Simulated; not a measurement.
input.yaml

```yaml
crystal:
  lattice:
    - [4.1181592758, 0.0, 0.0]
    - [0.0, 4.1190738635, 0.0]
    - [0.0, 0.0, 19.5433464671]
  atoms:
    - { symbol: Sn, position: [-0.5, 0.75, 0.0255841547] }
    - { symbol: S, position: [0.0, 0.25, 0.0397349542] }
    - { symbol: S, position: [-0.5, 0.75, 0.1586249476] }
    - { symbol: Sn, position: [0.0, 0.25, 0.1727757471] }
    - { symbol: Sn, position: [-1.0, 0.75, 0.3279798024] }
    - { symbol: S, position: [-0.5, 0.25, 0.3421306019] }
    - { symbol: S, position: [-1.0, 0.75, 0.4610205953] }
    - { symbol: Sn, position: [-0.5, 0.25, 0.4751713947] }
    - { symbol: Sn, position: [0.0, 0.75, 0.611790781] }
    - { symbol: Se, position: [0.5, 1.25, 0.611790781] }
    - { symbol: Sn, position: [-0.4997622566, 0.2502386764, 0.7680308415] }
    - { symbol: Se, position: [0.0002377434, 0.7502386764, 0.7680308415] }
    - { symbol: Sn, position: [-0.9995245131, -0.2495226471, 0.924270902] }
    - { symbol: Se, position: [-0.4995245131, 0.2504773529, 0.924270902] }
basis:
  ecutwfc: 420
kpoints:
  mp_grid: { grid: [9, 9, 2] }
hamiltonian:
  xc: pbe
scf:
  occupations: { method: gaussian, width: 0.05 }
output:
  forces: true
  stress: true
  eigenvalues: true
  populations: true
  write_density: true
  write_potential: true
  elf: true
  volumetric_format: npy
relax:
  adjacent_minimum: "off"
  f_tol: 0.02
  max_steps: 70
  cell: { fix: [a, b, gamma, alpha, beta], stress_tol: 0.15 }
```

Run as
```bash
dft run input.yaml --threads 4 --pin off --max-ram 10240MiB --backend cpu --events-out ev --progress --plain --runs-dir out
```

Method: DFT PBE, scalar-relativistic, plane waves, PAW.

Part of what the program printed, abridged:

```
Pseudopotentials: kind: paw
Pseudopotential: Sn, paw, valence charge 14, recommended cutoff 420 eV (normal)
Pseudopotential: S, paw, valence charge 6, recommended cutoff 420 eV (normal)
Pseudopotential: Se, paw, valence charge 16, recommended cutoff 420 eV (normal)
Functional definition: PBE
Crystal: 14 atoms, lattice volume = 331.514 Å³
Basis set: ecut = 420 eV, 6453 PW (Γ), exchange–correlation on 60×60×270 points (8 copies of the dense FFT grid, shifted against one another)
Bands: 102, of which v1, the nominal top of the filled ones, is band 85 counted from 1 (84 counted from 0)
Symmetry: 1 space group operations
Space group: P1 (ITA 1), of the structure as read, at distance tolerance 6.9e-5 Å
k-points: 82 of 162 (time reversal used)
Initial density: superposition of atomic densities (neutral atoms: chi_scale 0, normalization atom), corrected by the library's trained network
Initial wavefunctions: pseudopotential atomic-orbital guess
Functional: x = pbe(κ = 0.804, μ = 0.21951497), c = pbe(β = 0.06672455)
SCF iter   1: F=—  HF=-62188.285387 eV  |F-HF|=—  |Δ(HF+E_count)|=         —  Δρ=2.15e-3  dr2=1.18e-1  ethr=1.77e-3  ⟨swp⟩=6.0  Hψ=31962  notcnv=0  defer=131
SCF iter   2: F=—  HF=-62188.270108 eV  |F-HF|=—  |Δ(HF+E_count)|=   1.53e-2  Δρ=1.29e-3  dr2=8.53e-3  ethr=6.96e-5  ⟨swp⟩=1.3  Hψ=10219  notcnv=0  defer=396
SCF iter   3: F=—  HF=-62188.268971 eV  |F-HF|=—  |Δ(HF+E_count)|=   1.14e-3  Δρ=6.25e-4  dr2=2.23e-3  ethr=5.02e-6  ⟨swp⟩=2.4  Hψ=10841  notcnv=0  defer=396
SCF iter   4: F=—  HF=-62188.268825 eV  |F-HF|=—  |Δ(HF+E_count)|=   1.46e-4  Δρ=1.19e-4  dr2=2.50e-4  ethr=1.31e-6  ⟨swp⟩=2.0  Hψ=9864  notcnv=0  defer=396
SCF iter   5: F=—  HF=-62188.268816 eV  |F-HF|=—  |Δ(HF+E_count)|=   8.92e-6  Δρ=4.56e-5  dr2=3.26e-5  ethr=1.47e-7  ⟨swp⟩=2.0  Hψ=9008  notcnv=0  defer=396
SCF iter   6: F=—  HF=-62188.268942 eV  |F-HF|=—  |Δ(HF+E_count)|=   1.26e-4  Δρ=1.78e-5  dr2=1.74e-6  ethr=1.91e-8  ⟨swp⟩=2.0  Hψ=8530  notcnv=0  defer=473
SCF iter   7: F=—  HF=-62188.268942 eV  |F-HF|=—  |Δ(HF+E_count)|=   5.33e-7  Δρ=5.58e-6  dr2=2.20e-7  ethr=1.02e-9  ⟨swp⟩=2.0  Hψ=13303  notcnv=0  defer=488
SCF iter   8: F=-62188.268943 eV  HF=-62188.268943 eV  |F-HF|=2.35e-9  |Δ(HF+E_count)|=   9.14e-8  Δρ=1.70e-6  dr2=1.66e-8  ethr=5.88e-11  ⟨swp⟩=14.9  Hψ=62886  notcnv=0
SCF 1 converged in 8 iterations: F = -62188.268943 eV  dr2 = 1.66e-8
relax step   1: F+E_penalty+E_count = -62188.26894250 eV  Δ(F+E_penalty+E_count) = +0.000e0 eV  max|allowed force component| = 2.944e0 eV/Å  Δτ_max = 0.0000 Å  P = +6.785 GPa  Ω = 331.514 Å³  fix = [a, b, alpha, beta, gamma]  reactions: a +5.863, b +4.828 GPa; alpha -0.003, beta -0.007, gamma +0.000 GPa/rad (8 SCF iters, dr2 threshold 1.00e-7 eV, accepted)
Crystal: 14 atoms, lattice volume = 340.220 Å³
Basis set: ecut = 420 eV, 6643 PW (Γ), exchange–correlation on 60×60×270 points (8 copies of the dense FFT grid, shifted against one another)
Initial density: handed on by an earlier stage of this run
Initial wavefunctions: those handed on with the density
SCF iter   1: F=—  HF=-62189.885152 eV  |F-HF|=—  |Δ(HF+E_count)|=         —  Δρ=6.31e-3  dr2=2.39e-1  ethr=1.42e-4  ⟨swp⟩=3.1  Hψ=39715  notcnv=0
SCF iter   2: F=—  HF=-62189.860241 eV  |F-HF|=—  |Δ(HF+E_count)|=   2.49e-2  Δρ=3.35e-3  dr2=1.34e-1  ethr=1.40e-4  ⟨swp⟩=2.2  Hψ=9730  notcnv=0
SCF iter   3: F=—  HF=-62189.850395 eV  |F-HF|=—  |Δ(HF+E_count)|=   9.85e-3  Δρ=7.00e-4  dr2=4.73e-2  ethr=7.86e-5  ⟨swp⟩=2.9  Hψ=15903  notcnv=0
SCF iter   4: F=—  HF=-62189.848219 eV  |F-HF|=—  |Δ(HF+E_count)|=   2.18e-3  Δρ=4.04e-4  dr2=1.30e-2  ethr=2.78e-5  ⟨swp⟩=2.0  Hψ=8653  notcnv=0
SCF iter   5: F=—  HF=-62189.847195 eV  |F-HF|=—  |Δ(HF+E_count)|=   1.02e-3  Δρ=3.13e-4  dr2=5.87e-3  ethr=7.67e-6  ⟨swp⟩=2.0  Hψ=10935  notcnv=0  defer=2
SCF iter   6: F=—  HF=-62189.846774 eV  |F-HF|=—  |Δ(HF+E_count)|=   4.21e-4  Δρ=1.87e-4  dr2=1.15e-3  ethr=3.45e-6  ⟨swp⟩=2.0  Hψ=11671  notcnv=0  defer=4
SCF iter   7: F=—  HF=-62189.846814 eV  |F-HF|=—  |Δ(HF+E_count)|=   4.03e-5  Δρ=7.92e-5  dr2=2.47e-4  ethr=6.74e-7  ⟨swp⟩=1.7  Hψ=9016  notcnv=0  defer=4
SCF iter   8: F=—  HF=-62189.846801 eV  |F-HF|=—  |Δ(HF+E_count)|=   1.31e-5  Δρ=4.32e-5  dr2=7.32e-5  ethr=1.46e-7  ⟨swp⟩=2.0  Hψ=14255  notcnv=0  defer=4
SCF iter   9: F=—  HF=-62189.846789 eV  |F-HF|=—  |Δ(HF+E_count)|=   1.13e-5  Δρ=2.63e-5  dr2=3.18e-5  ethr=4.31e-8  ⟨swp⟩=2.0  Hψ=15217  notcnv=0  defer=4
SCF iter  10: F=—  HF=-62189.846786 eV  |F-HF|=—  |Δ(HF+E_count)|=   3.44e-6  Δρ=1.56e-5  dr2=8.08e-6  ethr=1.87e-8  ⟨swp⟩=2.0  Hψ=11382  notcnv=0  defer=4
SCF iter  11: F=-62189.846784 eV  HF=-62189.846785 eV  |F-HF|=6.36e-7  |Δ(HF+E_count)|=   1.24e-6  Δρ=6.21e-6  dr2=7.42e-7  ethr=8.24e-10  ⟨swp⟩=11.4  Hψ=68934  notcnv=0
SCF 2 converged in 11 iterations: F = -62189.846784 eV  dr2 = 7.42e-7
relax step   2: F+E_penalty+E_count = -62189.84678405 eV  Δ(F+E_penalty+E_count) = -1.578e0 eV  max|allowed force component| = 1.301e0 eV/Å  Δτ_max = 0.1972 Å  P = +3.930 GPa  Ω = 340.220 Å³  energy of the carried Pulay correction = -1.793e-3 eV  fix = [a, b, alpha, beta, gamma]  reactions: a +3.668, b +3.478 GPa; alpha  0.000, beta -0.001, gamma +0.000 GPa/rad (11 SCF iters, dr2 threshold 1.40e-6 eV, accepted)
Crystal: 14 atoms, lattice volume = 348.251 Å³
Basis set: ecut = 420 eV, 6813 PW (Γ), exchange–correlation on 60×60×270 points (8 copies of the dense FFT grid, shifted against one another)
SCF iter   1: F=—  HF=-62190.391767 eV  |F-HF|=—  |Δ(HF+E_count)|=         —  Δρ=5.54e-3  dr2=1.25e-1  ethr=7.34e-5  ⟨swp⟩=3.2  Hψ=40138  notcnv=0  defer=1
SCF iter   2: F=—  HF=-62190.370738 eV  |F-HF|=—  |Δ(HF+E_count)|=   2.10e-2  Δρ=2.85e-3  dr2=5.60e-2  ethr=7.33e-5  ⟨swp⟩=2.5  Hψ=16007  notcnv=0  defer=8
SCF iter   3: F=—  HF=-62190.364644 eV  |F-HF|=—  |Δ(HF+E_count)|=   6.09e-3  Δρ=5.00e-4  dr2=2.04e-2  ethr=3.29e-5  ⟨swp⟩=2.6  Hψ=15957  notcnv=0  defer=8
SCF iter   4: F=—  HF=-62190.364219 eV  |F-HF|=—  |Δ(HF+E_count)|=   4.25e-4  Δρ=2.97e-4  dr2=1.04e-2  ethr=1.20e-5  ⟨swp⟩=2.0  Hψ=9172  notcnv=0  defer=8
SCF iter   5: F=—  HF=-62190.363154 eV  |F-HF|=—  |Δ(HF+E_count)|=   1.06e-3  Δρ=2.17e-4  dr2=4.69e-3  ethr=6.14e-6  ⟨swp⟩=2.0  Hψ=9172  notcnv=0  defer=8
SCF iter   6: F=—  HF=-62190.363005 eV  |F-HF|=—  |Δ(HF+E_count)|=   1.49e-4  Δρ=1.61e-4  dr2=1.25e-3  ethr=2.76e-6  ⟨swp⟩=1.1  Hψ=8357  notcnv=0  defer=8
SCF iter   7: F=—  HF=-62190.363064 eV  |F-HF|=—  |Δ(HF+E_count)|=   5.87e-5  Δρ=8.49e-5  dr2=2.69e-4  ethr=7.33e-7  ⟨swp⟩=2.0  Hψ=9075  notcnv=0  defer=12
SCF iter   8: F=—  HF=-62190.363043 eV  |F-HF|=—  |Δ(HF+E_count)|=   2.02e-5  Δρ=4.93e-5  dr2=9.74e-5  ethr=1.58e-7  ⟨swp⟩=2.0  Hψ=14319  notcnv=0  defer=12
SCF iter   9: F=—  HF=-62190.363027 eV  |F-HF|=—  |Δ(HF+E_count)|=   1.61e-5  Δρ=2.71e-5  dr2=2.90e-5  ethr=5.73e-8  ⟨swp⟩=2.0  Hψ=15269  notcnv=0  defer=12
SCF iter  10: F=—  HF=-62190.363024 eV  |F-HF|=—  |Δ(HF+E_count)|=   2.84e-6  Δρ=1.52e-5  dr2=8.79e-6  ethr=1.71e-8  ⟨swp⟩=1.1  Hψ=8367  notcnv=0  defer=12
   ...
SCF iter   1: F=—  HF=-62190.594087 eV  |F-HF|=—  |Δ(HF+E_count)|=         —  Δρ=1.69e-3  dr2=9.92e-3  ethr=5.83e-6  ⟨swp⟩=3.2  Hψ=38481  notcnv=0  defer=4
SCF iter   2: F=—  HF=-62190.592493 eV  |F-HF|=—  |Δ(HF+E_count)|=   1.59e-3  Δρ=8.39e-4  dr2=1.77e-3  ethr=5.83e-6  ⟨swp⟩=2.0  Hψ=9992  notcnv=0  defer=1
SCF iter   3: F=—  HF=-62190.592511 eV  |F-HF|=—  |Δ(HF+E_count)|=   1.84e-5  Δρ=2.24e-4  dr2=2.27e-4  ethr=1.04e-6  ⟨swp⟩=2.0  Hψ=15276  notcnv=0  defer=1
SCF iter   4: F=—  HF=-62190.592745 eV  |F-HF|=—  |Δ(HF+E_count)|=   2.34e-4  Δρ=5.76e-5  dr2=4.04e-5  ethr=1.34e-7  ⟨swp⟩=2.0  Hψ=10274  notcnv=0  defer=1
SCF iter   5: F=—  HF=-62190.592746 eV  |F-HF|=—  |Δ(HF+E_count)|=   7.97e-7  Δρ=1.84e-5  dr2=4.37e-6  ethr=2.38e-8  ⟨swp⟩=2.0  Hψ=14737  notcnv=0  defer=1
SCF iter   6: F=-62190.592746 eV  HF=-62190.592746 eV  |F-HF|=2.22e-8  |Δ(HF+E_count)|=   1.31e-7  Δρ=6.52e-6  dr2=2.59e-7  ethr=3.45e-10  ⟨swp⟩=12.0  Hψ=76101  notcnv=0
SCF 8 converged in 6 iterations: F = -62190.592746 eV  dr2 = 2.59e-7
relax step   8: F+E_penalty+E_count = -62190.59274574 eV  Δ(F+E_penalty+E_count) = -7.992e-3 eV  max|allowed force component| = 6.028e-2 eV/Å  Δτ_max = 0.0628 Å  P = +1.843 GPa  Ω = 358.467 Å³  energy of the carried Pulay correction = -5.405e-3 eV  fix = [a, b, alpha, beta, gamma]  reactions: a +2.493, b +2.974 GPa; alpha +0.103, beta -0.004, gamma +0.007 GPa/rad (6 SCF iters, dr2 threshold 5.86e-7 eV, accepted)
Crystal: 14 atoms, lattice volume = 358.529 Å³
SCF iter   1: F=—  HF=-62190.596074 eV  |F-HF|=—  |Δ(HF+E_count)|=         —  Δρ=1.33e-3  dr2=5.09e-3  ethr=2.98e-6  ⟨swp⟩=3.1  Hψ=34272  notcnv=0
SCF iter   2: F=—  HF=-62190.595290 eV  |F-HF|=—  |Δ(HF+E_count)|=   7.84e-4  Δρ=6.62e-4  dr2=1.14e-3  ethr=2.98e-6  ⟨swp⟩=2.8  Hψ=14402  notcnv=0
SCF iter   3: F=—  HF=-62190.595306 eV  |F-HF|=—  |Δ(HF+E_count)|=   1.60e-5  Δρ=1.66e-4  dr2=1.43e-4  ethr=6.68e-7  ⟨swp⟩=2.2  Hψ=11860  notcnv=0
SCF iter   4: F=—  HF=-62190.595504 eV  |F-HF|=—  |Δ(HF+E_count)|=   1.98e-4  Δρ=4.34e-5  dr2=3.09e-5  ethr=8.43e-8  ⟨swp⟩=2.0  Hψ=15182  notcnv=0
SCF iter   5: F=—  HF=-62190.595503 eV  |F-HF|=—  |Δ(HF+E_count)|=   6.99e-7  Δρ=1.42e-5  dr2=9.52e-7  ethr=1.82e-8  ⟨swp⟩=2.1  Hψ=14746  notcnv=0
SCF iter   6: F=-62190.595503 eV  HF=-62190.595503 eV  |F-HF|=1.28e-9  |Δ(HF+E_count)|=   2.83e-7  Δρ=4.44e-6  dr2=1.01e-7  ethr=1.34e-10  ⟨swp⟩=13.8  Hψ=79483  notcnv=0
SCF 9 converged in 6 iterations: F = -62190.595503 eV  dr2 = 1.01e-7
  Residual-converged pass: ⟨swp⟩=1.0  Hψ=8692  notcnv=0  max |occ|·‖R‖ = 7.1e-9 eV (tolerance 1.0e-8 eV) dr2=1.01e-7  dr2_onsite=2.97e-8  max |Δocc| = 1.2e-10
relax step   9: F+E_penalty+E_count = -62190.59550341 eV  Δ(F+E_penalty+E_count) = -2.758e-3 eV  max|allowed force component| = 2.191e-2 eV/Å  Δτ_max = 0.0663 Å  P = +1.879 GPa  Ω = 358.529 Å³  energy of the carried Pulay correction = -5.417e-3 eV  fix = [a, b, alpha, beta, gamma]  reactions: a +2.549, b +3.061 GPa; alpha +0.112, beta -0.005, gamma +0.008 GPa/rad (6 SCF iters, dr2 threshold 2.27e-7 eV, accepted)
Crystal: 14 atoms, lattice volume = 358.640 Å³
SCF iter   1: F=—  HF=-62190.595725 eV  |F-HF|=—  |Δ(HF+E_count)|=         —  Δρ=4.68e-4  dr2=6.83e-4  ethr=4.09e-7  ⟨swp⟩=3.2  Hψ=34142  notcnv=0  defer=3
SCF iter   2: F=—  HF=-62190.595591 eV  |F-HF|=—  |Δ(HF+E_count)|=   1.34e-4  Δρ=2.13e-4  dr2=1.01e-4  ethr=4.02e-7  ⟨swp⟩=2.1  Hψ=14077  notcnv=0  defer=1
SCF iter   3: F=—  HF=-62190.595589 eV  |F-HF|=—  |Δ(HF+E_count)|=   1.58e-6  Δρ=6.05e-5  dr2=1.69e-5  ethr=5.94e-8  ⟨swp⟩=2.0  Hψ=15315  notcnv=0  defer=1
SCF iter   4: F=—  HF=-62190.595788 eV  |F-HF|=—  |Δ(HF+E_count)|=   1.99e-4  Δρ=2.09e-5  dr2=2.26e-6  ethr=9.94e-9  ⟨swp⟩=2.0  Hψ=15324  notcnv=0  defer=1
SCF iter   5: F=—  HF=-62190.595788 eV  |F-HF|=—  |Δ(HF+E_count)|=   4.85e-7  Δρ=5.19e-6  dr2=1.98e-7  ethr=1.33e-9  ⟨swp⟩=2.7  Hψ=14164  notcnv=0  defer=1
SCF iter   6: F=-62190.595788 eV  HF=-62190.595788 eV  |F-HF|=4.46e-9  |Δ(HF+E_count)|=   1.48e-8  Δρ=1.74e-6  dr2=2.11e-8  ethr=1.77e-11  ⟨swp⟩=13.3  Hψ=69214  notcnv=0
SCF 10 converged in 6 iterations: F = -62190.595788 eV  dr2 = 2.11e-8
relax step  10: F+E_penalty+E_count = -62190.59578818 eV  Δ(F+E_penalty+E_count) = -2.848e-4 eV  max|allowed force component| = 8.134e-3 eV/Å  Δτ_max = 0.0167 Å  P = +1.868 GPa  Ω = 358.640 Å³  energy of the carried Pulay correction = -5.439e-3 eV  fix = [a, b, alpha, beta, gamma]  reactions: a +2.548, b +3.067 GPa; alpha +0.109, beta -0.001, gamma +0.007 GPa/rad (6 SCF iters, dr2 threshold 3.00e-8 eV, accepted)
Basis set: ecut = 420 eV, 6975 PW (Γ), exchange–correlation on 60×60×288 points (8 copies of the dense FFT grid, shifted against one another)
Initial wavefunctions: pseudopotential atomic-orbital guess (no wavefunctions were taken with the density)
SCF iter   1: F=—  HF=-62190.590335 eV  |F-HF|=—  |Δ(HF+E_count)|=         —  Δρ=5.10e-4  dr2=2.45e-5  ethr=2.34e-7  ⟨swp⟩=3.2  Hψ=52592  notcnv=0
SCF iter   2: F=—  HF=-62190.598455 eV  |F-HF|=—  |Δ(HF+E_count)|=   8.12e-3  Δρ=2.57e-4  dr2=6.10e-6  ethr=1.44e-8  ⟨swp⟩=2.0  Hψ=11232  notcnv=0
SCF iter   3: F=—  HF=-62190.601339 eV  |F-HF|=—  |Δ(HF+E_count)|=   2.88e-3  Δρ=2.86e-5  dr2=1.13e-6  ethr=3.59e-9  ⟨swp⟩=2.0  Hψ=11232  notcnv=0
SCF iter   4: F=—  HF=-62190.601371 eV  |F-HF|=—  |Δ(HF+E_count)|=   3.16e-5  Δρ=4.40e-6  dr2=2.19e-8  ethr=6.64e-10  ⟨swp⟩=2.0  Hψ=9365  notcnv=0
SCF iter   5: F=—  HF=-62190.601372 eV  |F-HF|=—  |Δ(HF+E_count)|=   6.35e-7  Δρ=7.61e-7  dr2=3.12e-9  ethr=1.29e-11  ⟨swp⟩=2.0  Hψ=15339  notcnv=0
SCF iter   6: F=-62190.601372 eV  HF=-62190.601372 eV  |F-HF|=5.82e-11  |Δ(HF+E_count)|=   3.64e-9  Δρ=3.20e-7  dr2=9.28e-10  ethr=1.00e-12  ⟨swp⟩=7.5  Hψ=42946  notcnv=0
SCF 11 converged in 6 iterations: F = -62190.601372 eV  dr2 = 9.28e-10
SCF converged after 6 iterations
Free energy (F): -62190.601372 eV
Harris-Foulkes:  -62190.601372 eV  (|F-HF|=5.82e-11)
Internal energy: -62190.599505 eV  (E = F + TS)
E sigma→0 (E₀):  -62190.600438 eV
Entropy (-TS):   -0.001867 eV (-0.133 meV/atom)
Fermi energy:    9.041297 eV
--- Per-component energies (eV) ---
  E_band       = -1848.268577
  E_kinetic    = 2078.476683
  E_local      = -19480.279321  (includes V_loc(G=0)·N_el)
  E_nonlocal   = -1902.416082
  E_hartree    = 10294.764040
  E_xc         = -3384.794215
  E_vxc        = -1321.246376  (∫ρ·V_xc dr)
  E_paw        = -37066.312346  (= ΣΔE_a)
  E_vpaw       = -1812.330356  (= ΣTr[D̂ρ^β])
  E_aug_tail   = -0.001775  (compensation charges beyond the density's cutoff)
  E_ewald      = -12730.036489
  E_smearing   = -0.001867  (= −TS)
--- Forces (eV/Å), atoms counted from 1 ---
  atom   1  Sn     0.00060883     0.00148896     0.00110813
  atom   2  S      0.00046690    -0.00090061     0.00321685
  atom   3  S      0.00030269     0.00078526    -0.00469545
  atom   4  Sn     0.00061530     0.00000388    -0.00054573
  atom   5  Sn    -0.00084447    -0.00242619    -0.00730055
  atom   6  S     -0.00038095     0.00023238     0.00451644
  atom   7  S     -0.00012351    -0.00184229     0.00577158
  atom   8  Sn    -0.00031054    -0.00133263    -0.00242660
  atom   9  Sn    -0.00051840    -0.00038346    -0.00377093
  atom  10  Se     0.00044130     0.00092932     0.00419234
  atom  11  Sn     0.00002683    -0.00019970    -0.00018159
  atom  12  Se    -0.00001183     0.00116595     0.00312742
  atom  13  Sn     0.00003270     0.00032757    -0.00130962
  atom  14  Se    -0.00030486     0.00215181    -0.00169690
--- Stress (GPa, compression-positive) ---
        2.540898      -0.006554       0.000714
       -0.006554       3.059412      -0.109213
        0.000714      -0.109213      -0.007320
  P = ⅓ Tr σ = 1.8643 GPa (18.643 kbar)
--- Band table (eV; the first three rows and the last of 82) ---
  k-point 0: bands = ["-39.1002", "-39.0983", "-39.0982", "-39.0942", "-39.0929", "-38.9421", "-38.9396", "-38.9287", "-38.9279", "-38.9261", "-38.8610", "-38.8584", "-38.8366", "-38.8361", "-38.8315", "-12.9638", "-12.9486", "-12.9327", "-12.9320", "-12.9220", "-12.9178", "-12.9167", "-12.9123", "-12.9104", "-12.9031", "-12.8949", "-12.8857", "-12.8780", "-12.8570", "-12.8529", "-12.7984", "-12.7908", "-12.7824", "-12.7754", "-12.7745", "-12.7652", "-12.7463", "-12.7462", "-12.7417", "-12.7371", "-12.7353", "-12.7273", "-12.7220", "-12.7207", "-12.7183", "-12.7179", "-12.7149", "-12.7055", "-12.6940", "-12.6940", "-5.3648", "-5.1070", "-5.0485", "-4.7690", "-4.3120", "-3.8593", "-3.6372", " ...
  k-point 1: bands = ["-39.1002", "-39.0983", "-39.0982", "-39.0942", "-39.0929", "-38.9421", "-38.9396", "-38.9287", "-38.9279", "-38.9261", "-38.8610", "-38.8584", "-38.8366", "-38.8361", "-38.8315", "-12.9638", "-12.9486", "-12.9327", "-12.9320", "-12.9220", "-12.9178", "-12.9167", "-12.9123", "-12.9104", "-12.9031", "-12.8949", "-12.8857", "-12.8780", "-12.8570", "-12.8529", "-12.7984", "-12.7908", "-12.7824", "-12.7754", "-12.7745", "-12.7652", "-12.7463", "-12.7462", "-12.7417", "-12.7371", "-12.7353", "-12.7273", "-12.7220", "-12.7207", "-12.7183", "-12.7179", "-12.7149", "-12.7055", "-12.6940", "-12.6940", "-5.3630", "-5.1351", "-5.0072", "-4.7903", "-4.3008", "-3.8676", "-3.6337", " ...
  k-point 2: bands = ["-39.1002", "-39.0983", "-39.0982", "-39.0942", "-39.0929", "-38.9421", "-38.9396", "-38.9287", "-38.9279", "-38.9261", "-38.8610", "-38.8583", "-38.8366", "-38.8361", "-38.8315", "-12.9624", "-12.9472", "-12.9328", "-12.9326", "-12.9202", "-12.9176", "-12.9167", "-12.9138", "-12.9096", "-12.9045", "-12.8944", "-12.8834", "-12.8789", "-12.8575", "-12.8530", "-12.7970", "-12.7895", "-12.7834", "-12.7766", "-12.7725", "-12.7636", "-12.7474", "-12.7460", "-12.7406", "-12.7365", "-12.7353", "-12.7260", "-12.7225", "-12.7214", "-12.7187", "-12.7182", "-12.7130", "-12.7071", "-12.6948", "-12.6939", "-5.2996", "-5.0421", "-4.9861", "-4.7182", "-4.2846", "-3.8436", "-3.6332", " ...
  k-point 81: bands = ["-39.1001", "-39.0983", "-39.0983", "-39.0943", "-39.0928", "-38.9422", "-38.9395", "-38.9287", "-38.9280", "-38.9260", "-38.8610", "-38.8582", "-38.8366", "-38.8361", "-38.8314", "-12.9523", "-12.9383", "-12.9383", "-12.9321", "-12.9276", "-12.9234", "-12.9177", "-12.9154", "-12.9043", "-12.8943", "-12.8911", "-12.8805", "-12.8758", "-12.8601", "-12.8522", "-12.7949", "-12.7912", "-12.7825", "-12.7768", "-12.7579", "-12.7551", "-12.7523", "-12.7504", "-12.7360", "-12.7327", "-12.7292", "-12.7254", "-12.7243", "-12.7211", "-12.7210", "-12.7183", "-12.7177", "-12.7000", "-12.6946", "-12.6941", "-4.5077", "-4.2906", "-4.2185", "-4.1784", "-4.1148", "-3.9292", "-3.8225",  ...
--- Relaxed structure (10 steps of the walk, 10 accepted, 1 SCFs on fresh bases) ---
  F+E_penalty+E_count = -62190.60137175 eV   max|allowed force component| = 7.301e-3 eV/Å   (the final SCF, on the basis selected at the relaxed cell)
  cell:  # Å, volume = 358.6396 Å³
    - [4.1181592758, 2.45859467e-146, -6.08248275e-115]
    - [2.45914069e-146, 4.1190738635, 9.39995007e-115]
    - [-2.88653400e-114, 4.45989771e-114, 21.14246250]
  atoms:
    - { symbol: Sn, position: [-0.50478350, 0.69922866, 0.04886228] }
    - { symbol: S, position: [-0.00469218, 0.25620814, 0.06300252] }
    - { symbol: S, position: [-0.50443010, 0.75817530, 0.17253853] }
    - { symbol: Sn, position: [-0.00710968, 0.20014164, 0.18649779] }
    - { symbol: Sn, position: [-0.99319888, 0.69554590, 0.33041965] }
    - { symbol: S, position: [-0.49730487, 0.25239675, 0.33805462] }
    - { symbol: S, position: [-0.99700346, 0.74698910, 0.45793212] }
    - { symbol: Sn, position: [-0.49561083, 0.22825292, 0.46348693] }
    - { symbol: Sn, position: [0.00193965, 0.76224542, 0.61418476] }
    - { symbol: Se, position: [0.50052374, 1.27155727, 0.61815979] }
    - { symbol: Sn, position: [-0.49938018, 0.27763533, 0.75940419] }
    - { symbol: Se, position: [0.00051611, 0.77689217, 0.76082441] }
    - { symbol: Sn, position: [-0.99846515, -0.20385311, 0.90233196] }
    - { symbol: Se, position: [-0.49957419, 0.28001651, 0.89550762] }
--- Löwdin populations: 14 sites ---
  site symbol q [e]
     0     Sn     13.5619
     1      S      6.3856
     2      S      6.3870
     3     Sn     13.5467
     4     Sn     13.5361
     5      S      6.3943
     6      S      6.3850
     7     Sn     13.5623
     8     Sn     13.6256
     9     Se     16.2931
    10     Sn     13.6599
    11     Se     16.2653
    12     Sn     13.6236
    13     Se     16.3012
  spilling = 0.002780 (of n_electrons = 170.000000)
```

The relaxation met its thresholds.

The run took 12 min on 4 threads of Intel(R) Xeon(R) Platinum 8375C CPU @ 2.90GHz (Ice Lake), on a shared host, peak memory 2.5 GiB.